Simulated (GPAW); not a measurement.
Hf:

```
CELL_PARAMETERS angstrom
0.00000 2.22000 2.22000
2.22000 0.00000 2.22000
2.22000 2.22000 0.00000
ATOMIC_POSITIONS crystal
Hf 0.00000 0.00000 0.00000
```

This isn't the form of Hf at room conditions, which is hcp.

```yaml
Program: GPAW 26.7.0
Task: relaxation of cell and atoms
Functional: PBEsol
Dispersion: D3
Potentials_or_basis: PAW data sets generated in the run's folder for this functional
Cutoff: 600 eV
Basis: pw
k_mesh: 10 × 10 × 10
Occupations: fermi-dirac, width 0.05 eV
Spin: no spin polarisation
```

At the start: pressure -4.4 GPa; volume 21.88 Å³/atom.

How do energy, volume and symmetry change on relaxing?

Over 3 steps the energy falls by 12.7 meV/atom and the volume is 21.00 Å³/atom (-4.0 %); space group Fm-3m (No. 225, to 0.05 Å).

The path:
| step | energy change (eV) | largest force (eV/Å) | pressure (GPa) | volume (Å³) |
| --- | --- | --- | --- | --- |
| 1 | 0.0000 | 0.0000 | -4.38 | 21.88 |
| 2 | -0.0109 | 0.0000 | -1.69 | 21.33 |
| 3 | -0.0127 | 0.0000 | 0.07 | 21.00 |

Final structure:
```cif
data_structure
_symmetry_space_group_name_H-M 'P 1'
_symmetry_Int_Tables_number 1
_cell_length_a 3.0968
_cell_length_b 3.0968
_cell_length_c 3.0968
_cell_angle_alpha 60.000
_cell_angle_beta 60.000
_cell_angle_gamma 60.000
_cell_volume 21.00
loop_
_atom_site_label
_atom_site_type_symbol
_atom_site_fract_x
_atom_site_fract_y
_atom_site_fract_z
_atom_site_occupancy
Hf1 Hf 0.00000 0.00000 0.00000 1
```

Caveat: the real-space grid changes only in steps as the cell moves; pairwise dispersion overbinds metals, which lowers pressure and volume.

The PBEsol+D3 cell relaxation behind this took 27 s on one thread of Arm Neoverse V2. The host was shared with other jobs, which can slow a run.
